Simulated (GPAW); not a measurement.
# Cu (Fm-3m) in GPAW: settings compared

One crystal, Cu, is run at these levels: PBE, LDA, PBEsol, RPBE; tasks: relaxation of cell and atoms.

All numbers are computed with GPAW 26.7.0; they aren't measurements. Logs are shortened: lines on timing, memory, paths and dates and some standing lists are left out, and cuts for length are marked. The log counts tension as positive stress, the text compression.

## (1) The crystal as given

The structure is cubic, space group Fm-3m (No. 225). Conventional cell: a = 3.615 Å, b = 3.615 Å, c = 3.615 Å, α = 90.00°, β = 90.00°, γ = 90.00°. Around Cu (site symmetry m-3m) lie 12 Cu at 2.56 Å.

## (2) Relaxation of cell and atoms, PBE, target pressure 20 GPa, at which the enthalpy is minimised

The input, run.py:

```python
from ase.filters import FrechetCellFilter
from ase.io import read, write
from ase.optimize import LBFGS
from ase.units import GPa
from gpaw import GPAW, PW

atoms = read('POSCAR')

calc = GPAW(mode=PW(600),
            xc='PBE',
            kpts={'size': (13, 13, 13), 'gamma': True},
            occupations={'name': 'fermi-dirac', 'width': 0.05},
            nbands=14,
            convergence={'density': 1e-05, 'forces': 0.0001},
            maxiter=150,
            txt='gpaw.txt')
atoms.calc = calc
opt = LBFGS(FrechetCellFilter(atoms, scalar_pressure=20 * GPa), trajectory='relax.traj', logfile='-')
done = opt.run(fmax=0.01, steps=100)
calc.write('gs.gpw')
write('result.traj', atoms)
print('Converged:', done)
print('Cell:', atoms.cell.cellpar().round(4))
print('Volume:', round(atoms.get_volume(), 4))
print(atoms.get_scaled_positions().round(5))
```

The input, POSCAR:

```
Cu
1.0
    0.0000000000      1.8075000000      1.8075000000
    1.8075000000      0.0000000000      1.8075000000
    1.8075000000      1.8075000000      0.0000000000
Cu
1
Direct
    0.0000000000      0.0000000000      0.0000000000
```

Potentials or basis: GPAW PAW data sets (gpaw-data 1.2.1), pw.

Run with:

```console
> OMP_NUM_THREADS=1 python run.py
```

gpaw.txt:

```text
__  _  _
 | _ |_)|_||  |
 |__||  | ||/\| - 26.7.0

Input parameters:
  mode=PW(ecut=600.0),
  convergence={'density': 1e-05, 'forces': 0.0001},
  kpts=MonkhorstPack(size=(13, 13, 13), gamma=True),
  maxiter=150,
  nbands=14,
  occupations=Occupations(name='fermi-dirac', width=0.05),
  xc=XC(name='PBE')

Diagonalizing LCAO Hamiltonian
Converting LCAO to pw mode

       Cu

Atoms  # Å, Bohr magnetons
|   | symbol |        x |        y |        z |    initial magnetic moments |
|---|--------|----------|----------|----------|-----------------------------|
| 0 |     Cu | 0.000000 | 0.000000 | 0.000000 | ( 0.0000,  0.0000,  0.0000) |

Unit cell  # Å
| periodic |        x |        y |        z |  lengths |    angles |
|----------|----------|----------|----------|----------|-----------|
|      yes | 0.000000 | 1.807500 | 1.807500 | 2.556191 | 60.000000 |
|      yes | 1.807500 | 0.000000 | 1.807500 | 2.556191 | 60.000000 |
|      yes | 1.807500 | 1.807500 | 0.000000 | 2.556191 | 60.000000 |

Number of symmetries: 48
Symmetry operations  # r_c * U_cc + t_c -> r_c
|    | kind |            matrix            |
|----|------|------------------------------|
|  0 |  σ   |  1, 0, 0,  1, 0,-1,  1,-1, 0 |
|  1 |  C2  |  1, 0, 0,  1,-1, 0,  1, 0,-1 |
|  2 |  E   |  1, 0, 0,  0, 1, 0,  0, 0, 1 |
|  3 |  σ   |  1, 0, 0,  0, 0, 1,  0, 1, 0 |
|  4 |  C4  |  1, 0,-1,  1, 0, 0,  1,-1, 0 |
|  5 |  S6  |  1, 0,-1,  1,-1, 0,  1, 0, 0 |
|  6 |  σ   |  1, 0,-1,  0, 1,-1,  0, 0,-1 |
|  7 |  C3  |  1, 0,-1,  0, 0,-1,  0, 1,-1 |
|  8 |  S6  |  1,-1, 0,  1, 0, 0,  1, 0,-1 |
|  9 |  C4  |  1,-1, 0,  1, 0,-1,  1, 0, 0 |
| 10 |  C3  |  1,-1, 0,  0,-1, 1,  0,-1, 0 |
| 11 |  σ   |  1,-1, 0,  0,-1, 0,  0,-1, 1 |
| 12 |  σ   |  0, 1, 0,  1, 0, 0,  0, 0, 1 |
| 13 |  C4  |  0, 1, 0,  0, 1,-1, -1, 1, 0 |
| 14 |  C3  |  0, 1, 0,  0, 0, 1,  1, 0, 0 |
| 15 |  S6  |  0, 1, 0, -1, 1, 0,  0, 1,-1 |
| 16 |  C2  |  0, 1,-1,  1, 0,-1,  0, 0,-1 |
| 17 |  σ   |  0, 1,-1,  0, 1, 0, -1, 1, 0 |
| 18 |  S4  |  0, 1,-1,  0, 0,-1,  1, 0,-1 |
| 19 |  C4  |  0, 1,-1, -1, 1, 0,  0, 1, 0 |
| 20 |  C3  |  0, 0, 1,  1, 0, 0,  0, 1, 0 |
| 21 |  σ   |  0, 0, 1,  0, 1, 0,  1, 0, 0 |
[... 186 lines left out ...]
No gap
No difference between direct/indirect transitions

Stress tensor  # eV/Ang^3
|         x |         y |         z |
|-----------|-----------|-----------|
| -0.019132 |  0.000000 |  0.000000 |
|  0.000000 | -0.019132 |  0.000000 |
|  0.000000 |  0.000000 | -0.019132 |

Forces  # eV/Ang
|        x |       y |       z |
|----------|---------|---------|
| -0.00000 | 0.00000 | 0.00000 |  # Cu   0

Interpolating wave functions to new cell

       Cu

Atoms  # Å, Bohr magnetons
|   | symbol |         x |        y |        z |    initial magnetic moments |
|---|--------|-----------|----------|----------|-----------------------------|
| 0 |     Cu | -0.000000 | 0.000000 | 0.000000 | ( 0.0000,  0.0000,  0.0000) |

Unit cell  # Å
| periodic |         x |         y |         z |  lengths |    angles |
|----------|-----------|-----------|-----------|----------|-----------|
|      yes | -0.000000 |  1.775552 |  1.775552 | 2.511010 | 60.000000 |
|      yes |  1.775552 | -0.000000 |  1.775552 | 2.511010 | 60.000000 |
|      yes |  1.775552 |  1.775552 | -0.000000 | 2.511010 | 60.000000 |

Number of symmetries: 48
Symmetry operations  # r_c * U_cc + t_c -> r_c
|    | kind |            matrix            |
|----|------|------------------------------|
|  0 |  σ   |  1, 0, 0,  1, 0,-1,  1,-1, 0 |
|  1 |  C2  |  1, 0, 0,  1,-1, 0,  1, 0,-1 |
|  2 |  E   |  1, 0, 0,  0, 1, 0,  0, 0, 1 |
|  3 |  σ   |  1, 0, 0,  0, 0, 1,  0, 1, 0 |
|  4 |  C4  |  1, 0,-1,  1, 0, 0,  1,-1, 0 |
|  5 |  S6  |  1, 0,-1,  1,-1, 0,  1, 0, 0 |
|  6 |  σ   |  1, 0,-1,  0, 1,-1,  0, 0,-1 |
|  7 |  C3  |  1, 0,-1,  0, 0,-1,  0, 1,-1 |
|  8 |  S6  |  1,-1, 0,  1, 0, 0,  1, 0,-1 |
|  9 |  C4  |  1,-1, 0,  1, 0,-1,  1, 0, 0 |
| 10 |  C3  |  1,-1, 0,  0,-1, 1,  0,-1, 0 |
| 11 |  σ   |  1,-1, 0,  0,-1, 0,  0,-1, 1 |
| 12 |  σ   |  0, 1, 0,  1, 0, 0,  0, 0, 1 |
| 13 |  C4  |  0, 1, 0,  0, 1,-1, -1, 1, 0 |
| 14 |  C3  |  0, 1, 0,  0, 0, 1,  1, 0, 0 |
| 15 |  S6  |  0, 1, 0, -1, 1, 0,  0, 1,-1 |
| 16 |  C2  |  0, 1,-1,  1, 0,-1,  0, 0,-1 |
| 17 |  σ   |  0, 1,-1,  0, 1, 0, -1, 1, 0 |
| 18 |  S4  |  0, 1,-1,  0, 0,-1,  1, 0,-1 |
| 19 |  C4  |  0, 1,-1, -1, 1, 0,  0, 1, 0 |
| 20 |  C3  |  0, 0, 1,  1, 0, 0,  0, 1, 0 |
| 21 |  σ   |  0, 0, 1,  0, 1, 0,  1, 0, 0 |
[... 186 lines left out ...]
No gap
No difference between direct/indirect transitions

Stress tensor  # eV/Ang^3
|         x |         y |         z |
|-----------|-----------|-----------|
| -0.077878 | -0.000000 | -0.000000 |
| -0.000000 | -0.077878 |  0.000000 |
| -0.000000 |  0.000000 | -0.077878 |

Forces  # eV/Ang
|       x |        y |       z |
|---------|----------|---------|
| 0.00000 | -0.00000 | 0.00000 |  # Cu   0

Interpolating wave functions to new cell

       Cu

Atoms  # Å, Bohr magnetons
|   | symbol |         x |        y |        z |    initial magnetic moments |
|---|--------|-----------|----------|----------|-----------------------------|
| 0 |     Cu | -0.000000 | 0.000000 | 0.000000 | ( 0.0000,  0.0000,  0.0000) |

Unit cell  # Å
| periodic |         x |         y |         z |  lengths |    angles |
|----------|-----------|-----------|-----------|----------|-----------|
|      yes | -0.000000 |  1.752670 |  1.752670 | 2.478650 | 60.000000 |
|      yes |  1.752670 | -0.000000 |  1.752670 | 2.478650 | 60.000000 |
|      yes |  1.752670 |  1.752670 | -0.000000 | 2.478650 | 60.000000 |

Number of symmetries: 48
Symmetry operations  # r_c * U_cc + t_c -> r_c
|    | kind |            matrix            |
|----|------|------------------------------|
|  0 |  σ   |  1, 0, 0,  1, 0,-1,  1,-1, 0 |
|  1 |  C2  |  1, 0, 0,  1,-1, 0,  1, 0,-1 |
|  2 |  E   |  1, 0, 0,  0, 1, 0,  0, 0, 1 |
|  3 |  σ   |  1, 0, 0,  0, 0, 1,  0, 1, 0 |
|  4 |  C4  |  1, 0,-1,  1, 0, 0,  1,-1, 0 |
|  5 |  S6  |  1, 0,-1,  1,-1, 0,  1, 0, 0 |
|  6 |  σ   |  1, 0,-1,  0, 1,-1,  0, 0,-1 |
|  7 |  C3  |  1, 0,-1,  0, 0,-1,  0, 1,-1 |
|  8 |  S6  |  1,-1, 0,  1, 0, 0,  1, 0,-1 |
|  9 |  C4  |  1,-1, 0,  1, 0,-1,  1, 0, 0 |
| 10 |  C3  |  1,-1, 0,  0,-1, 1,  0,-1, 0 |
| 11 |  σ   |  1,-1, 0,  0,-1, 0,  0,-1, 1 |
| 12 |  σ   |  0, 1, 0,  1, 0, 0,  0, 0, 1 |
| 13 |  C4  |  0, 1, 0,  0, 1,-1, -1, 1, 0 |
| 14 |  C3  |  0, 1, 0,  0, 0, 1,  1, 0, 0 |
| 15 |  S6  |  0, 1, 0, -1, 1, 0,  0, 1,-1 |
| 16 |  C2  |  0, 1,-1,  1, 0,-1,  0, 0,-1 |
| 17 |  σ   |  0, 1,-1,  0, 1, 0, -1, 1, 0 |
| 18 |  S4  |  0, 1,-1,  0, 0,-1,  1, 0,-1 |
| 19 |  C4  |  0, 1,-1, -1, 1, 0,  0, 1, 0 |
| 20 |  C3  |  0, 0, 1,  1, 0, 0,  0, 1, 0 |
| 21 |  σ   |  0, 0, 1,  0, 1, 0,  1, 0, 0 |
[... 185 lines left out ...]
No gap
No difference between direct/indirect transitions

Stress tensor  # eV/Ang^3
|         x |         y |         z |
|-----------|-----------|-----------|
| -0.130861 | -0.000000 |  0.000000 |
| -0.000000 | -0.130861 | -0.000000 |
|  0.000000 | -0.000000 | -0.130861 |

Forces  # eV/Ang
|        x |       y |        z |
|----------|---------|----------|
| -0.00000 | 0.00000 | -0.00000 |  # Cu   0

Interpolating wave functions to new cell

       Cu

Atoms  # Å, Bohr magnetons
|   | symbol |         x |        y |         z |    initial magnetic moments |
|---|--------|-----------|----------|-----------|-----------------------------|
| 0 |     Cu | -0.000000 | 0.000000 | -0.000000 | ( 0.0000,  0.0000,  0.0000) |

Unit cell  # Å
| periodic |         x |         y |        z |  lengths |    angles |
|----------|-----------|-----------|----------|----------|-----------|
|      yes | -0.000000 |  1.755172 | 1.755172 | 2.482188 | 60.000000 |
|      yes |  1.755172 | -0.000000 | 1.755172 | 2.482188 | 60.000000 |
|      yes |  1.755172 |  1.755172 | 0.000000 | 2.482188 | 60.000000 |

Number of symmetries: 48
Symmetry operations  # r_c * U_cc + t_c -> r_c
|    | kind |            matrix            |
|----|------|------------------------------|
|  0 |  σ   |  1, 0, 0,  1, 0,-1,  1,-1, 0 |
|  1 |  C2  |  1, 0, 0,  1,-1, 0,  1, 0,-1 |
|  2 |  E   |  1, 0, 0,  0, 1, 0,  0, 0, 1 |
|  3 |  σ   |  1, 0, 0,  0, 0, 1,  0, 1, 0 |
|  4 |  C4  |  1, 0,-1,  1, 0, 0,  1,-1, 0 |
|  5 |  S6  |  1, 0,-1,  1,-1, 0,  1, 0, 0 |
|  6 |  σ   |  1, 0,-1,  0, 1,-1,  0, 0,-1 |
|  7 |  C3  |  1, 0,-1,  0, 0,-1,  0, 1,-1 |
|  8 |  S6  |  1,-1, 0,  1, 0, 0,  1, 0,-1 |
|  9 |  C4  |  1,-1, 0,  1, 0,-1,  1, 0, 0 |
| 10 |  C3  |  1,-1, 0,  0,-1, 1,  0,-1, 0 |
| 11 |  σ   |  1,-1, 0,  0,-1, 0,  0,-1, 1 |
| 12 |  σ   |  0, 1, 0,  1, 0, 0,  0, 0, 1 |
| 13 |  C4  |  0, 1, 0,  0, 1,-1, -1, 1, 0 |
| 14 |  C3  |  0, 1, 0,  0, 0, 1,  1, 0, 0 |
| 15 |  S6  |  0, 1, 0, -1, 1, 0,  0, 1,-1 |
| 16 |  C2  |  0, 1,-1,  1, 0,-1,  0, 0,-1 |
| 17 |  σ   |  0, 1,-1,  0, 1, 0, -1, 1, 0 |
| 18 |  S4  |  0, 1,-1,  0, 0,-1,  1, 0,-1 |
| 19 |  C4  |  0, 1,-1, -1, 1, 0,  0, 1, 0 |
| 20 |  C3  |  0, 0, 1,  1, 0, 0,  0, 1, 0 |
| 21 |  σ   |  0, 0, 1,  0, 1, 0,  1, 0, 0 |
[... 128 lines left out ...]
convergence criteria:
- Maximum integral of absolute [dens]ity change: 1e-05 electrons / valence electron
- Maximum change in the atomic [forces] across last 2 cycles: 0.0001 eV/Ang OR
Maximum error relative to the maximum force is below inf
- Maximum [total energy] change in last 3 cyles: 0.0005 eV / valence electron
- Maximum integral of absolute [eigenst]ate change: 4e-08 eV^2 / valence electron
maximum number of iterations: 150

SCF iterations
|iter     | |      energy | eigst |  dens |force |
|---------|-|-------------|-------|-------|------|
|iter:   1| |   -3.604341 | -3.62 |       |      |
|iter:   2| |   -3.604214 | -6.36 | -2.59 |      |
|iter:   3| |   -3.603988c| -5.39 | -2.67 |      |
|iter:   4| |   -3.603988c| -6.29 | -3.39 |      |
|iter:   5| |   -3.603990c| -5.79 | -3.57 |      |
|iter:   6| |   -3.603990c| -7.71c| -4.52 |      |
|iter:   7| |   -3.603990c| -8.40c| -4.61 |      |
|iter:   8| |   -3.603990c|-10.42c| -6.32c|      |
|iter:   9| |   -3.603990c|-10.97c| -6.80c|-25.12c|

Converged in 9 steps
Energy contributions relative to reference atoms: (reference = -45021.451841)

Energy contributions:
  Kinetic:          -8.763143
  Coulomb:           6.861042
  Zero:              0.060215
  External:          0.000000
  Xc:               -1.760736
  Entropy:          -0.002738
  Spinorbit:         0.000000
  ----------------------------
  Free energy:      -3.605359
  Extrapolated:     -3.603990

dipole moment: (-7.674914, -7.674914, -7.674914)  # |e|*Ang

Fermi level: 9.438
Eigenvalues  # (at kpt = [0.000, 0.000, 0.000])
| band index |      eig [eV] | occ [0-2] |
|------------|---------------|-----------|
|          0 |        -0.835 |     2.000 |
|          1 |         5.931 |     2.000 |
|          2 |         5.931 |     2.000 |
|          3 |         5.931 |     2.000 |
|          4 |         6.870 |     2.000 |
|          5 |         6.870 |     2.000 |
|          6 |        33.029 |     0.000 |
|          7 |        36.117 |     0.000 |
[... 7 lines left out ...]
No gap
No difference between direct/indirect transitions

Stress tensor  # eV/Ang^3
|         x |         y |         z |
|-----------|-----------|-----------|
| -0.124574 |  0.000000 | -0.000000 |
|  0.000000 | -0.124574 | -0.000000 |
| -0.000000 | -0.000000 | -0.124574 |

Forces  # eV/Ang
|       x |        y |        z |
|---------|----------|----------|
| 0.00000 | -0.00000 | -0.00000 |  # Cu   0

# Writing to gs.gpw (mode='')
```

Wall time 37 s (1 thread of Arm Neoverse V1, shared host); peak memory 0.18 GiB.

What came out:

| Property | Result |
| --- | --- |
| Free energy | -3.6054 eV |
| Relaxed volume | 10.81 Å³/atom |
| Relaxed cell | a = 2.482 Å, b = 2.482 Å, c = 2.482 Å, α = 60.00°, β = 60.00°, γ = 60.00° |
| Space group after relaxing (to 0.05 Å) | Fm-3m (No. 225) |
| Energy change on relaxing (the enthalpy is what falls) | +68.7 meV/atom |
| Ionic steps | 4 |
| Pressure after relaxing | 20.0 GPa |
| Band gap on the k mesh | none (metal or under the smearing width) |

The path:
```csv
step,energy change (eV),largest force (eV/Å),pressure (GPa),volume (Å³)
1,0.0000,0.0000,3.07,11.81
2,0.0298,0.0000,12.48,11.20
3,0.0747,0.0000,20.97,10.77
4,0.0687,0.0000,19.96,10.81
```

Final structure:
```
Cu
1.0
     0.00000    1.75517    1.75517
     1.75517    0.00000    1.75517
     1.75517    1.75517    0.00000
Cu
1
Direct
  0.00000 0.00000 0.00000
```

Caveat: with these Cu and Au data sets, volumes or pressures lay over 1.5 % or 2 GPa off other programs in two to four cells of ten; the real-space grid changes only in steps as the cell moves.

(Part 1 of 2 ends here.)
